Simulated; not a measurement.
# Molecular dynamics of TiH2

input.yaml

```yaml
accuracy: low
crystal:
  lattice:
    - [4.609131, 0.0, 0.0]
    - [0.0, 4.609131, 0.0]
    - [0.0, 0.0, 4.609131]
  atoms:
    - { symbol: Ti, position: [0.0, 0.0, 0.0] }
    - { symbol: H, position: [0.25, 0.25, 0.25] }
    - { symbol: H, position: [0.75, 0.75, 0.75] }
    - { symbol: Ti, position: [0.5, 0.5, 0.0] }
    - { symbol: H, position: [0.75, 0.75, 0.25] }
    - { symbol: H, position: [0.25, 0.25, 0.75] }
    - { symbol: Ti, position: [0.5, 0.0, 0.5] }
    - { symbol: H, position: [0.75, 0.25, 0.75] }
    - { symbol: H, position: [0.25, 0.75, 0.25] }
    - { symbol: Ti, position: [0.0, 0.5, 0.5] }
    - { symbol: H, position: [0.25, 0.75, 0.75] }
    - { symbol: H, position: [0.75, 0.25, 0.25] }
basis:
  ecutwfc: 420.0
kpoints:
  mp_grid: { grid: [2, 2, 2] }
hamiltonian:
  xc: pbe
scf:
  occupations: { method: fermi_dirac, width: 0.24 }
  lower_state_search: "off"
md:
  timestep: 0.38
  n_steps: 300
  ensemble: nvt_langevin
  temperature: 2800.0
  initial_velocities: maxwell_boltzmann
  seed: 260344
  friction: 0.05
```

Command:

```bash
$ dft run input.yaml --threads 1 --pin off --max-ram 3072MiB --backend cpu --events-out ev --progress --plain --runs-dir out
```

It starts from a structure without forces on its atoms.

Output, in part (step lines):

```
md step     0: t =     0.00 fs  T =  2566.7 K  F+E_penalty+E_count = -10131.09357872 eV  E_kin = 3.981208 eV  (7 SCF iters)
md step     1: t =     0.38 fs  T =  2878.1 K  F+E_penalty+E_count = -10131.07912239 eV  E_kin = 4.464262 eV  (7 SCF iters)
md step     2: t =     0.76 fs  T =  2616.5 K  F+E_penalty+E_count = -10131.03435237 eV  E_kin = 4.058482 eV  (7 SCF iters)
md step     3: t =     1.14 fs  T =  2518.1 K  F+E_penalty+E_count = -10130.95987124 eV  E_kin = 3.905914 eV  (7 SCF iters)
md step     4: t =     1.52 fs  T =  2364.4 K  F+E_penalty+E_count = -10130.85631705 eV  E_kin = 3.667535 eV  (7 SCF iters)
md step     5: t =     1.90 fs  T =  2021.5 K  F+E_penalty+E_count = -10130.73053455 eV  E_kin = 3.135613 eV  (5 SCF iters)
md step     6: t =     2.28 fs  T =  2027.7 K  F+E_penalty+E_count = -10130.59008351 eV  E_kin = 3.145159 eV  (5 SCF iters)
md step     7: t =     2.66 fs  T =  1767.5 K  F+E_penalty+E_count = -10130.43801417 eV  E_kin = 2.741598 eV  (5 SCF iters)
[... lines left out ...]
md step   298: t =   113.24 fs  T =  2838.1 K  F+E_penalty+E_count = -10127.29760381 eV  E_kin = 4.402240 eV  (5 SCF iters)
md step   299: t =   113.62 fs  T =  2718.3 K  F+E_penalty+E_count = -10127.19224999 eV  E_kin = 4.216409 eV  (5 SCF iters)
md step   300: t =   114.00 fs  T =  3039.5 K  F+E_penalty+E_count = -10127.07361311 eV  E_kin = 4.714701 eV  (7 SCF iters)
```

The steps, from the saved trajectory:

```tsv
time (fs)	T (K)	potential energy less start (eV)
0.0	2567	0.000
3.8	1768	1.162
7.6	1575	2.281
11.4	1398	3.092
15.2	1907	1.945
19.0	2027	2.367
22.8	2533	2.379
26.6	1673	3.048
30.4	1309	3.821
34.2	2327	3.831
38.0	2097	4.382
41.8	2233	3.924
45.6	2095	4.753
49.4	2454	4.278
53.2	2271	4.652
57.0	1614	6.026
60.8	1931	6.206
64.6	3210	5.258
68.4	3708	4.354
72.2	3490	4.464
76.0	3527	5.150
79.8	3154	5.594
83.6	4041	3.543
87.4	3041	3.602
91.2	2588	3.909
95.0	2575	4.003
98.8	1997	3.597
102.6	2436	3.640
106.4	1919	3.774
110.2	2292	3.553
114.0	3040	4.020
```

All steps were run. A run of 0.11 ps of so small a system gives no equilibrium averages. Limits of this set-up: coarse k mesh, low accuracy level.

Mean squared displacements from the first frame to the last, about the centre of mass: Ti 0.06 Å², H 1.95 Å².

Last frame:

```xyz
12
Lattice="4.6091 0.0000 0.0000 0.0000 4.6091 0.0000 0.0000 0.0000 4.6091" Properties=species:S:1:pos:R:3
Ti 0.550 -0.238 -0.104
H 2.757 -0.238 -0.681
H 4.170 2.959 3.596
Ti 2.567 2.020 -0.176
H 3.836 3.078 1.048
H 1.669 1.144 0.968
Ti 2.562 0.176 2.097
H 4.133 1.396 3.388
H 0.763 2.527 0.277
Ti 0.479 2.229 2.285
H 0.593 3.864 2.981
H 4.414 0.816 1.340
```

Time of the run: 6.9 min on 1 thread of Arm Neoverse V2 (shared host), peak memory 0.38 GiB.
